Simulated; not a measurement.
# GeSe under changes of volume

One of the cells (22.151 Å³/atom); the others are scaled copies at fixed shape and fractional positions:

```
Se Ge
1.0
     0.00000    2.80845    2.80845
     2.80845    0.00000    2.80845
     2.80845    2.80845    0.00000
Se Ge
1 1
Direct
  0.50000 0.50000 0.50000
  0.00000 0.00000 0.00000
```

Measurements of this composition are mostly on another form, of space group No. 62.

| Item | Value |
| --- | --- |
| Program | unnamed code |
| Functional | PBE |
| Potentials or basis | all-electron LAPW, scalar-relativistic |
| Cutoff | 232 eV (chosen from the basis error) |
| Basis error allowed | 0.0005 eV/atom |
| k mesh | 8 × 8 × 8 |
| Occupations | fermi-dirac, width 0.05 eV |
| Spin | no spin polarisation |

| volume (Å³/atom) | energy over the lowest point (meV/atom) | pressure (GPa) | gap on the mesh (eV) |
| --- | --- | --- | --- |
| 20.822 | 32.26 | 6.0 | 0.36 |
| 21.265 | 18.06 | 4.3 | 0.28 |
| 21.708 | 8.24 | 2.8 | 0.21 |
| 22.151 | 2.36 | 1.5 | 0.14 |
| 22.594 | 0.00 | 0.3 | 0.07 |
| 23.037 | 0.77 | -0.8 | 0.01 |
| 23.481 | ? | ? | ? |

Q: What does the run at 23.481 Å³/atom give?

A: Energy over the lowest point 4.38 meV/atom; pressure -1.8 GPa; gap on the mesh 0.05 eV.

Worked out: A Birch-Murnaghan fit of order 3 (a polynomial in V^(-2/3)) to the other rows has its minimum at 22.70 Å³/atom with B0 = V·E''(V) = 57 GPa and B' = 4.7. It gives 4.37 meV/atom at 23.481 Å³/atom, against the run's 4.38, and -dE/dV = -1.8 GPa, against -1.8.

Energies are extrapolated to zero smearing.

A mesh can miss the band edges. Spin-orbit coupling on Ge, Se is left out.

Timing: 7 timed runs behind this (PBE single point; inputs of 2 atoms) took 6 to 8.9 s of wall time each (median 7.4 s), on one thread of Intel Xeon Platinum 8488C (Sapphire Rapids). Launch command: `dft run input.yaml --threads 1 --pin off --max-ram 2560MiB --backend cpu --events-out ev --progress --plain --runs-dir out`. The hosts were shared, and the program was a development build.
